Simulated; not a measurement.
**NbB2: from a guess to a relaxed structure**

The task: take a trial cell of NbB2 to zero force and stress.

Method: DFT PBE, scalar-relativistic, plane waves, PAW.

**The experiment to reproduce.**

“Evidence of unconventional superconductivity in the Ni-doped NbB2 system”, 2018, arxiv:1810.09976 reports, for a powder of NbB2: lattice constant a 3.1125 ± 0.0005 Å; lattice constant c 3.2653 ± 0.0004 Å.

The results are compared with them further down.

### 1 The structure to begin with

The structure is hexagonal, space group P6/mmm (No. 191). Conventional cell: a = 3.110 Å, b = 3.110 Å, c = 3.270 Å, α = 90.00°, β = 90.00°, γ = 120.00°. Nb (site symmetry 6/mmm) is surrounded by 12 B at 2.43 Å. B (site symmetry -6m2) has 3 B at 1.80 Å and 6 Nb at 2.43 Å as nearest neighbours.

As a file:

```
Nb B
1.0
     3.11000    0.00000    0.00000
    -1.55500    2.69334    0.00000
     0.00000    0.00000    3.27000
Nb B
1 2
Direct
  0.00000 0.00000 0.00000
  0.33333 0.66667 0.50000
  0.66667 0.33333 0.50000
```

The start is a polymorph listed in a database, not an invented cell.

### 2 Probe: one point on a coarse mesh

Input file input.yaml:

```yaml
crystal:
  lattice:
    - [3.11000038, 0.0, 0.0]
    - [-1.55500019, 2.69333934, 0.0]
    - [0.0, 0.0, 3.26999998]
  atoms:
    - { symbol: Nb, position: [0.0, 0.0, 0.0] }
    - { symbol: B, position: [0.33333333, 0.66666667, 0.5] }
    - { symbol: B, position: [0.66666667, 0.33333333, 0.5] }
basis:
  ecutwfc: 420
kpoints:
  mp_grid: { grid: [6, 6, 6] }
hamiltonian:
  xc: pbe
scf:
  occupations: { method: gaussian, width: 0.1 }
  lower_state_search: "off"
output:
  forces: true
  stress: true
  eigenvalues: true
```

The run is started by

```console
dft run input.yaml --threads 1 --pin off --max-ram 2560MiB --backend cpu --events-out ev --progress --plain --runs-dir out
```

Log, shortened:

```text
[...]
SCF converged after 6 iterations
Free energy (F): -4866.279743 eV
[...]
E sigma→0 (E₀):  -4866.277800 eV
Entropy (-TS):   -0.003886 eV (-1.295 meV/atom)
Fermi energy:    18.669099 eV
[...]
--- Forces (eV/Å), atoms counted from 1 ---
  atom   1  Nb    -0.00000000    -0.00000000     0.00000000
  atom   2  B     -0.00000000    -0.00000000    -0.00000000
  atom   3  B     -0.00000000     0.00000000     0.00000000
[...]
--- Stress (GPa, compression-positive) ---
        3.471772       0.000000      -0.000000
        0.000000       3.471772      -0.000000
       -0.000000      -0.000000       7.704294
  P = ⅓ Tr σ = 4.8826 GPa (48.826 kbar)
--- Band table (eV; the first three rows and the last of 28) ---
  k-point 0: bands = ["-37.0031", "-13.1709", "-12.7725", "-12.7725", "4.3421", "14.2023", "14.2023", "14.4153", "15.6574", "19.9787", "19.9787", "21.9697", "21.9697", "22.7727"]
[...]
```

Run time: 0.47 s. Hardware: 1 thread of Intel Xeon 6975P-C (Granite Rapids), shared host; peak memory 0.31 GiB.

Read-out: pressure 4.9 GPa, largest force 0.00 eV/Å, gap on this mesh none (metal). A guess like this is first relaxed loosely on the coarse mesh.

### 3 A loose first relaxation

input.yaml: that of step 2 with these lines changed.

```diff
@@ -22 +22,6 @@
   eigenvalues: true
+relax:
+  adjacent_minimum: "off"
+  f_tol: 0.04
+  max_steps: 70
+  cell: { stress_tol: 0.4 }
```

The run is started by

```console
dft run input.yaml --threads 1 --pin off --max-ram 2560MiB --backend cpu --events-out ev --progress --plain --runs-dir out
```

Log:

```text
Warning: RAYON_NUM_THREADS=1 ignored (pool sized by the plan → 1); use --threads N
Engine: dft, x86_64-unknown-linux-gnu
Pseudopotentials: kind: paw
Pseudopotential: Nb, paw, valence charge 13, recommended cutoff 420 eV (normal), Nb.paw
Pseudopotential: B, paw, valence charge 3, recommended cutoff 420 eV (normal), B.paw
Functional definition: PBE
  parameter kappa = 0.804
  parameter beta = 0.06672455060314922
  exchange = pbe_x(kappa = kappa, mu = beta*pi^2/3)
  correlation = pbe_c(beta = beta)
Crystal: 3 atoms, lattice volume = 27.390 Å³
Basis set: ecut = 420 eV, 551 PW (Γ), exchange–correlation on 48×48×48 points (8 copies of the dense FFT grid, shifted against one another)
Bands: 14, of which v1, the nominal top of the filled ones, is band 10 counted from 1 (9 counted from 0)
Symmetry: 24 space group operations
Space group: P6/mmm (ITA 191), of the structure as read, at distance tolerance 3.0e-5 Å
k-points: 28 of 216
Non-local potential: Nb, projectors of the file, l = 0: 3, l = 1: 2, l = 2: 2, l = 3: 1
Non-local potential: B, projectors of the file, l = 0: 2, l = 1: 2, l = 2: 1
PAW form: soft (Blöchl's): semilocal exchange-correlation on the pseudo side does not see the compensation charge
PAW one-centre angular grid: Nb, 590 points (default); XC on 64 Gauss nodes
PAW one-centre angular grid: B, 110 points (default); XC on 64 Gauss nodes
Initial density: superposition of atomic densities (neutral atoms: chi_scale 0, normalization atom), corrected by the library's trained network
Initial wavefunctions: pseudopotential atomic-orbital guess
Functional: x = pbe(κ = 0.804, μ = 0.2195149727645171), c = pbe(β = 0.06672455060314922)
SCF iter   1: F=—  HF=-4866.280824 eV  |F-HF|=—  |Δ(HF+E_count)|=         —  Δρ=2.99e-3  dr2=3.27e-3  ethr=1.77e-3  ⟨swp⟩=5.2  Hψ=2062  notcnv=0
preconditioner: auto → none  [insulator: Δε(μ)=0.111 eV  Ē_g=9.442 eV  σ=0.100 eV  W_gap=0.55  n_scr=8 (ndim 8)  ℏωp=23.5 eV  f_vac=0.000  D(μ)=0.73/eV (n_scr^D=2)  ε∞_Penn≈7.2]
SCF iter   2: F=—  HF=-4866.279800 eV  |F-HF|=—  |Δ(HF+E_count)|=   1.02e-3  Δρ=1.12e-3  dr2=4.03e-4  ethr=1.72e-5  ⟨swp⟩=1.3  Hψ=640  notcnv=0
SCF iter   3: F=—  HF=-4866.279738 eV  |F-HF|=—  |Δ(HF+E_count)|=   6.14e-5  Δρ=2.21e-4  dr2=5.91e-6  ethr=2.12e-6  ⟨swp⟩=2.4  Hψ=510  notcnv=0
SCF iter   4: F=—  HF=-4866.279743 eV  |F-HF|=—  |Δ(HF+E_count)|=   4.54e-6  Δρ=3.83e-5  dr2=1.75e-7  ethr=3.11e-8  ⟨swp⟩=2.5  Hψ=643  notcnv=0
iter 5 did not close the SCF: its close was put off for the readings that it lacked (scf_convergence_deferred on its scf_iter line)
SCF iter   5: F=-4866.279743 eV  HF=-4866.279743 eV  |F-HF|=5.12e-10  |Δ(HF+E_count)|=   6.49e-8  Δρ=5.38e-6  dr2=3.50e-9  ethr=9.22e-10  ⟨swp⟩=2.8  Hψ=604  notcnv=0
SCF iter   6: F=-4866.279743 eV  HF=-4866.279743 eV  |F-HF|=2.36e-11  |Δ(HF+E_count)|=  7.10e-10  Δρ=6.96e-7  dr2=2.94e-11  ethr=1.84e-11  ⟨swp⟩=3.4  Hψ=1270  notcnv=0
SCF 1 converged in 6 iterations: F = -4866.279743 eV  dr2 = 2.94e-11
relax step   1: F+E_penalty+E_count = -4866.27974286 eV  Δ(F+E_penalty+E_count) = +0.000e0 eV  max|allowed force component| = 2.529e-16 eV/Å  Δτ_max = 0.0000 Å  P = +4.883 GPa  Ω = 27.390 Å³  (6 SCF iters, dr2 threshold 1.00e-7 eV, accepted)
Crystal: 3 atoms, lattice volume = 28.013 Å³
Basis set: ecut = 420 eV, 563 PW (Γ), exchange–correlation on 48×48×48 points (8 copies of the dense FFT grid, shifted against one another)
Initial density: handed on by an earlier stage of this run
Initial wavefunctions: those handed on with the density
iter 1 solved again at ethr=3.21e-5 eV; its pass at ethr=3.10e-3 eV (dr2=6.09e-3 eV) is discarded
SCF iter   1: F=—  HF=-4866.292211 eV  |F-HF|=—  |Δ(HF+E_count)|=         —  Δρ=3.73e-3  dr2=6.51e-3  ethr=3.21e-5  ⟨swp⟩=1.1  Hψ=2496  notcnv=0
preconditioner: auto → none  [metal: Δε(μ)=0.099 eV  Ē_g=9.249 eV  σ=0.100 eV  W_gap=0.43  n_scr=8 (ndim 8)  ℏωp=23.3 eV  f_vac=0.000  D(μ)=1.12/eV (n_scr^D=8)]
SCF iter   2: F=—  HF=-4866.290661 eV  |F-HF|=—  |Δ(HF+E_count)|=   1.55e-3  Δρ=1.58e-3  dr2=7.49e-4  ethr=3.21e-5  ⟨swp⟩=2.1  Hψ=483  notcnv=0
SCF iter   3: F=—  HF=-4866.290505 eV  |F-HF|=—  |Δ(HF+E_count)|=   1.56e-4  Δρ=3.71e-4  dr2=1.97e-5  ethr=3.94e-6  ⟨swp⟩=2.0  Hψ=472  notcnv=0
SCF iter   4: F=—  HF=-4866.290504 eV  |F-HF|=—  |Δ(HF+E_count)|=   7.98e-7  Δρ=5.13e-5  dr2=2.92e-7  ethr=1.04e-7  ⟨swp⟩=2.1  Hψ=512  notcnv=0
iter 5 did not close the SCF: its close was put off for the readings that it lacked (scf_convergence_deferred on its scf_iter line)
SCF iter   5: F=-4866.290504 eV  HF=-4866.290504 eV  |F-HF|=1.52e-9  |Δ(HF+E_count)|=   6.88e-8  Δρ=5.94e-6  dr2=5.35e-9  ethr=1.54e-9  ⟨swp⟩=2.6  Hψ=635  notcnv=0
SCF iter   6: F=-4866.290504 eV  HF=-4866.290504 eV  |F-HF|=1.36e-11  |Δ(HF+E_count)|=  6.00e-10  Δρ=9.02e-7  dr2=7.18e-11  ethr=2.81e-11  ⟨swp⟩=1.2  Hψ=1180  notcnv=0
the search or the solves at the SCF's close seem to have found levels that the self-consistency loop had missed (the run counts 1). By its estimate they hold under 1e-12 electrons; where the run keeps them, the occupations were computed again with them
SCF 2 converged in 6 iterations: F = -4866.290504 eV  dr2 = 7.18e-11
relax step   2: F+E_penalty+E_count = -4866.29050381 eV  Δ(F+E_penalty+E_count) = -1.076e-2 eV  max|allowed force component| = 3.701e-17 eV/Å  Δτ_max = 0.0000 Å  P = -1.455 GPa  Ω = 28.013 Å³  energy of the carried Pulay correction = -7.626e-4 eV  (6 SCF iters, dr2 threshold 3.00e-7 eV, accepted)
Crystal: 3 atoms, lattice volume = 27.892 Å³
iter 1 solved again at ethr=1.99e-6 eV; its pass at ethr=3.10e-3 eV (dr2=3.79e-4 eV) is discarded
SCF iter   1: F=—  HF=-4866.291383 eV  |F-HF|=—  |Δ(HF+E_count)|=         —  Δρ=8.23e-4  dr2=3.69e-4  ethr=1.99e-6  ⟨swp⟩=1.0  Hψ=2049  notcnv=0
preconditioner: auto → none  [metal: Δε(μ)=0.110 eV  Ē_g=9.286 eV  σ=0.100 eV  W_gap=0.45  n_scr=8 (ndim 8)  ℏωp=23.3 eV  f_vac=0.000  D(μ)=1.14/eV (n_scr^D=8)]
SCF iter   2: F=—  HF=-4866.291298 eV  |F-HF|=—  |Δ(HF+E_count)|=   8.52e-5  Δρ=3.23e-4  dr2=5.27e-5  ethr=1.94e-6  ⟨swp⟩=1.4  Hψ=432  notcnv=0
SCF iter   3: F=—  HF=-4866.291283 eV  |F-HF|=—  |Δ(HF+E_count)|=   1.44e-5  Δρ=3.76e-5  dr2=2.11e-7  ethr=2.77e-7  ⟨swp⟩=2.2  Hψ=501  notcnv=0
iter 4 did not close the SCF: its close was put off for the readings that it lacked (scf_convergence_deferred on its scf_iter line)
SCF iter   4: F=-4866.291283 eV  HF=-4866.291283 eV  |F-HF|=9.80e-10  |Δ(HF+E_count)|=   3.10e-8  Δρ=8.14e-6  dr2=8.31e-9  ethr=1.11e-9  ⟨swp⟩=2.4  Hψ=624  notcnv=0
iter 5 did not close the SCF: its close was put off for the readings that it lacked (scf_convergence_deferred on its scf_iter line)
SCF iter   5: F=-4866.291283 eV  HF=-4866.291283 eV  |F-HF|=1.82e-11  |Δ(HF+E_count)|=   2.32e-9  Δρ=1.13e-6  dr2=1.17e-10  ethr=4.37e-11  ⟨swp⟩=2.8  Hψ=657  notcnv=0
SCF iter   6: F=-4866.291283 eV  HF=-4866.291283 eV  |F-HF|=2.73e-12  |Δ(HF+E_count)|=  4.73e-11  Δρ=1.63e-7  dr2=1.91e-12  ethr=1.00e-12  ⟨swp⟩=1.0  Hψ=961  notcnv=0
SCF 3 converged in 6 iterations: F = -4866.291283 eV  dr2 = 1.91e-12
relax step   3: F+E_penalty+E_count = -4866.29128321 eV  Δ(F+E_penalty+E_count) = -7.794e-4 eV  max|allowed force component| = 8.327e-17 eV/Å  Δτ_max = 0.0000 Å  P = -0.224 GPa  Ω = 27.892 Å³  energy of the carried Pulay correction = -6.094e-4 eV  (6 SCF iters, dr2 threshold 3.00e-7 eV, accepted)
Initial wavefunctions: pseudopotential atomic-orbital guess (no wavefunctions were taken with the density)
iter 1 solved again at ethr=2.43e-8 eV; its pass at ethr=3.10e-3 eV (dr2=4.61e-6 eV) is discarded
SCF iter   1: F=—  HF=-4866.291980 eV  |F-HF|=—  |Δ(HF+E_count)|=         —  Δρ=7.20e-5  dr2=1.34e-7  ethr=2.43e-8  ⟨swp⟩=3.0  Hψ=3131  notcnv=0
preconditioner: auto → none  [metal: Δε(μ)=0.108 eV  Ē_g=9.281 eV  σ=0.100 eV  W_gap=0.44  n_scr=8 (ndim 8)  ℏωp=23.3 eV  f_vac=0.000  D(μ)=1.14/eV (n_scr^D=8)]
SCF iter   2: F=—  HF=-4866.291981 eV  |F-HF|=—  |Δ(HF+E_count)|=   1.29e-6  Δρ=3.65e-5  dr2=3.15e-8  ethr=7.04e-10  ⟨swp⟩=2.5  Hψ=540  notcnv=0
iter 3 did not close the SCF: its close was put off for the readings that it lacked (scf_convergence_deferred on its scf_iter line)
SCF iter   3: F=-4866.291981 eV  HF=-4866.291981 eV  |F-HF|=6.69e-10  |Δ(HF+E_count)|=   3.08e-7  Δρ=2.05e-6  dr2=2.45e-10  ethr=1.66e-10  ⟨swp⟩=2.0  Hψ=551  notcnv=0
iter 4 did not close the SCF: its close was put off for the readings that it lacked (scf_convergence_deferred on its scf_iter line)
SCF iter   4: F=-4866.291981 eV  HF=-4866.291981 eV  |F-HF|=6.37e-12  |Δ(HF+E_count)|=  7.12e-10  Δρ=2.25e-7  dr2=1.26e-11  ethr=1.29e-12  ⟨swp⟩=2.0  Hψ=620  notcnv=0
iter 5 did not close the SCF: its close was put off for the readings that it lacked (scf_convergence_deferred on its scf_iter line)
SCF iter   5: F=-4866.291981 eV  HF=-4866.291981 eV  |F-HF|=2.73e-12  |Δ(HF+E_count)|=  4.55e-12  Δρ=4.08e-8  dr2=1.35e-13  ethr=1.00e-12  ⟨swp⟩=1.0  Hψ=392  notcnv=0
iter 6 did not close the SCF: its close was put off for the readings that it lacked (scf_convergence_deferred on its scf_iter line)
SCF iter   6: F=-4866.291981 eV  HF=-4866.291981 eV  |F-HF|=0.00e0  |Δ(HF+E_count)|=  9.09e-13  Δρ=9.28e-9  dr2=6.94e-15  ethr=1.00e-12  ⟨swp⟩=1.0  Hψ=392  notcnv=0
SCF iter   7: F=-4866.291981 eV  HF=-4866.291981 eV  |F-HF|=9.09e-13  |Δ(HF+E_count)|=    0.00e0  Δρ=1.23e-9  dr2=4.50e-16  ethr=1.00e-12  ⟨swp⟩=1.0  Hψ=896  notcnv=0
SCF 4 converged in 7 iterations: F = -4866.291981 eV  dr2 = 4.50e-16
relax step   4: F+E_penalty+E_count = -4866.29198120 eV  Δ(F+E_penalty+E_count) = -6.980e-4 eV  max|allowed force component| = 5.243e-17 eV/Å  Δτ_max = 0.0000 Å  P = -0.192 GPa  Ω = 27.892 Å³  stress off target by 2.98e-1 GPa  SCF on the basis re-selected at this cell (its energy is not comparable with the rows above)  (7 SCF iters)
basis re-selected at this cell: Δ(F+E_penalty+E_count) = -6.980e-4 eV, ΔP = +0.033 GPa vs the last step (what re-selecting the basis moved, of the pressure what is left beyond the Pulay correction that the steps carried, after the strain that the cell walked since its last selection, with what the two solves' SCF thresholds leave and, on support functions, any second-order correction that the steps lacked; it is no measure of the basis error at this ecutwfc). This SCF's stress stands 2.98e-1 GPa from its target on what of the cell is left free (relax.cell.stress_tol is 4.00e-1 GPa) and its largest allowed force component is 5.24e-17 eV/Å (relax.f_tol is 4.00e-2 eV/Å): within both
SCF converged after 7 iterations
Free energy (F): -4866.291981 eV
Harris-Foulkes:  -4866.291981 eV  (|F-HF|=9.09e-13)
Internal energy: -4866.286299 eV  (E = F + TS)
E sigma→0 (E₀):  -4866.289140 eV
Entropy (-TS):   -0.005682 eV (-1.894 meV/atom)
Fermi energy:    18.243565 eV
--- Per-component energies (eV) ---
  E_band       = -21.599342
  E_kinetic    = 496.891784
  E_local      = -712.888480  (includes V_loc(G=0)·N_el)
  E_nonlocal   = 140.583684
  E_hartree    = 229.519408
  E_xc         = -242.429879
  E_vxc        = -292.839686  (∫ρ·V_xc dr)
  E_paw        = -3230.317454  (= ΣΔE_a)
  E_vpaw       = -112.385464  (= ΣTr[D̂ρ^β])
  E_aug_tail   = 0.000003  (compensation charges beyond the density's cutoff)
  E_ewald      = -1547.645366
  E_smearing   = -0.005682  (= −TS)
  E_closure    = 0.000000  (closes the sum)
  Σ components = -4866.291981   (vs F -4866.291981, Δ=0.00e0)
--- Forces (eV/Å), atoms counted from 1 ---
  atom   1  Nb     0.00000000     0.00000000     0.00000000
  atom   2  B     -0.00000000     0.00000000     0.00000000
  atom   3  B     -0.00000000    -0.00000000     0.00000000
  max |Σ_I F_I| component: 1.11e-16 eV/Å
--- Stress (GPa, compression-positive) ---
       -0.297657      -0.000000      -0.000000
        0.000000      -0.297657       0.000000
       -0.000000       0.000000       0.019795
  P = ⅓ Tr σ = -0.1918 GPa (-1.918 kbar)
--- Band table (eV; the first three rows and the last of 28) ---
  k-point 0: bands = ["-37.4220", "-13.6012", "-13.1743", "-13.1743", "4.0698", "14.0551", "14.0551", "14.0972", "15.1237", "19.5642", "19.5642", "21.3631", "21.3631", "22.5893"]
  k-point 1: bands = ["-37.4167", "-13.6889", "-13.1675", "-13.1675", "4.4944", "12.7033", "14.3608", "14.3608", "16.3284", "18.3606", "18.3606", "20.4859", "20.4859", "22.6116"]
  k-point 2: bands = ["-37.4061", "-13.8597", "-13.1537", "-13.1537", "5.5499", "10.8293", "15.2529", "15.2529", "17.0753", "17.0753", "17.9619", "18.6649", "18.6649", "22.5917"]
  k-point 27: bands = ["-37.3050", "-13.7494", "-13.6311", "-13.6311", "8.2004", "8.2004", "12.1418", "14.0278", "14.0278", "20.5002", "22.8232", "22.8232", "23.2924", "23.2924"]
--- Relaxed structure (3 steps of the walk, 3 accepted, 1 SCFs on fresh bases) ---
  F+E_penalty+E_count = -4866.29198120 eV   max|allowed force component| = 5.243e-17 eV/Å   (the final SCF, on the basis selected at the relaxed cell)
  cell:  # Å, volume = 27.8921 Å³
    - [3.1078516296201673, -3.179224197308524e-33, -1.09520943891337e-18]
    - [-1.5539258148100836, 2.6914784624439307, 5.47604719456684e-19]
    - [-1.1515544702038611e-18, -1.2187237484934742e-33, 3.3344929632467255]
  atoms:
    - { symbol: Nb, position: [6.262094704843443e-35, 8.73976161770886e-35, -1.6360261265431734e-36] }
    - { symbol: B, position: [0.3333333333333333, 0.6666666666666666, 0.5] }
    - { symbol: B, position: [0.6666666666666666, 0.3333333333333333, 0.5] }
```

Run time: 1.9 s. Hardware: 1 thread of Intel Xeon 6975P-C (Granite Rapids), shared host; peak memory 0.32 GiB.

Step by step:

```
step  E - E(step 1) (eV/cell)  largest force component (eV/Å)  pressure (GPa)  volume (Å³)
   1                   0.0000                          0.0000            4.88        27.39
   2                  -0.0108                          0.0000           -1.46        28.01
   3                  -0.0115                          0.0000           -0.22        27.89
   4                  -0.0122                          0.0000           -0.19        27.89
```

Step 1 is the start. Step 4 repeats the geometry before it on a plane-wave basis chosen anew for that cell, so its energy need not be comparable with the rows above.

|  | before | after | change |
| --- | --- | --- | --- |
| a (Å) | 3.110 | 3.108 | -0.1 % |
| b (Å) | 3.110 | 3.108 | -0.1 % |
| c (Å) | 3.270 | 3.334 | +2.0 % |
| volume (Å³/atom) | 9.13 | 9.30 | +1.8 % |
| shortest distance (Å) | 1.796 | 1.794 | -0.1 % |
| space group (0.01 Å) | P6/mmm | P6/mmm | same |

The run keeps the 24 symmetry operations of the start, so it could not have lowered the symmetry.

### 4 Spin check on a coarse mesh

Input file input.yaml:

```yaml
crystal:
  lattice:
    - [3.1078516296, 0.0, 0.0]
    - [-1.5539258148, 2.6914784624, 0.0]
    - [0.0, 0.0, 3.3344929632]
  atoms:
    - { symbol: Nb, position: [0.0, 0.0, 0.0], spin: 1.0 }
    - { symbol: B, position: [0.3333333333, 0.6666666667, 0.5] }
    - { symbol: B, position: [0.6666666667, 0.3333333333, 0.5] }
basis:
  ecutwfc: 420
kpoints:
  mp_grid: { grid: [6, 6, 6] }
hamiltonian:
  xc: pbe
scf:
  occupations: { method: gaussian, width: 0.1 }
  lower_state_search: "off"
output:
  forces: true
  stress: true
  eigenvalues: true
  populations: true
magnetization:
  spin_polarized: true
```

The run is started by

```console
dft run input.yaml --threads 1 --pin off --max-ram 2560MiB --backend cpu --events-out ev --progress --plain --runs-dir out
```

Log, shortened:

```text
[...]
SCF converged after 15 iterations
Magnetization: 0.0000 μB (9.5000 up, 9.5000 down)
Absolute magnetization: 0.0000 μB (∫|ρ↑−ρ↓|, with the PAW one-centre terms)
Spin contamination: 0.0000 ħ² per cell (⟨S²⟩ above its minimum at these occupations)
Per-site moments (μB) at R_I (Å): [(-2.587825928968926e-7, 1.0103548533585285), (3.7420343531097933e-7, 0.740156577163639), (3.742034352914788e-7, 0.740156577163639)]
Free energy (F): -4866.291981 eV
[...]
E sigma→0 (E₀):  -4866.289140 eV
Entropy (-TS):   -0.005682 eV (-1.894 meV/atom)
Fermi energy:    18.243565 eV
[...]
--- Forces (eV/Å), atoms counted from 1 ---
  atom   1  Nb    -0.00000000     0.00000000     0.00000000
  atom   2  B     -0.00000000     0.00000000    -0.00000000
  atom   3  B     -0.00000000    -0.00000000     0.00000000
[...]
--- Stress (GPa, compression-positive) ---
       -0.297661       0.000000      -0.000000
        0.000000      -0.297661      -0.000000
       -0.000000      -0.000000       0.019799
  P = ⅓ Tr σ = -0.1918 GPa (-1.918 kbar)
--- Band table (eV; the first three rows and the last of 56) ---
  k-point 0 ↑: bands = ["-37.4220", "-13.6012", "-13.1743", "-13.1743", "4.0698", "14.0551", "14.0551", "14.0972", "15.1237", "19.5642", "19.5642", "21.3631", "21.3631", "22.5893"]
[...]
--- Löwdin populations: 3 sites ---
  site symbol       q [e]    m [muB]
     0     Nb     12.3894    -0.0000
     1      B      3.2859     0.0000
     2      B      3.2859     0.0000
  spilling = 0.002034 (of n_electrons = 19.000000)
```

It took 1.5 s on 1 thread of Intel Xeon 6975P-C (Granite Rapids), shared host; peak memory 0.32 GiB.

By site:

```
atom  Löwdin electrons
 Nb1             12.39
  B2              3.29
  B3              3.29
```

The same cell is solved with trial moments on Nb. The largest site moment that stays is 0.00 μB and the cell's total 0.00 μB. The workflow keeps spin only above 0.25 μB on a site, so the next run goes without spin.

[end of part 1 of 2]
